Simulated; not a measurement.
Runs of the program on InTe. The structure is cubic, space group Fm-3m (No. 225). Conventional cell: a = 6.160 Å, b = 6.160 Å, c = 6.160 Å, α = 90.00°, β = 90.00°, γ = 90.00°. Te (site symmetry m-3m) is surrounded by 6 In at 3.08 Å. In (site symmetry m-3m) is surrounded by 6 Te at 3.08 Å.

```tsv
task	level	spin	cell	k mesh	points for each segment of the path	atoms under strain	gap on the mesh (eV)	pressure (GPa)
band structure	BPBE	off	as given	8 × 8 × 8	14	-	none	2.9
band structure	LDA	SOC, no magnetisation	as given	8 × 8 × 8	14	-	none	-1.2
elastic constants	PBEsol	off	as given	6 × 6 × 6	-	relaxed	none	0.0
band structure	revPBE	off	as given	8 × 8 × 8	14	-	none	(a)
relaxation of cell and atoms	PBEsol	off	relaxed	8 × 8 × 8	-	-	-	0.0
```

Alike in all rows: potentials or basis built-in PAW; cutoff (eV) 420; smearing fermi-dirac 0.05 eV.

Question: Fill in the values left out.

Answer: (a) 4.2.

Caveats: the PAW data sets come from PBE, with cores solved anew for the run's functional, which leaves a small shift of forces and pressure; spin-orbit coupling is left out, which moves the levels of the heavy elements (some runs); the elastic tensor has a negative eigenvalue, so either the cell is unstable as it stands or the mesh is too thin (some runs); the plane-wave basis is chosen anew once the cell has moved, so the energies of steps on either side of that aren't comparable (some runs).

A k mesh can miss the band edges, and rows without SOC leave out spin-orbit coupling on In, Te.

A gap of «none» marks a metal or a gap under the smearing width.

Runs at the PBE level aren't shown here.

Wall time of the runs with 2 atoms in the input: BPBE band structure, 2.2 s; PBEsol cell relaxation, 2.6 s; revPBE band structure, 3.1 s; PBEsol elastic-constant run, 4.7 s; LDA band structure with spin-orbit coupling, 31 s. They ran on 2 threads of Arm Neoverse V2. The times give a sense of scale, and aren't a controlled comparison. The hosts were shared with other jobs. The program was a development build.
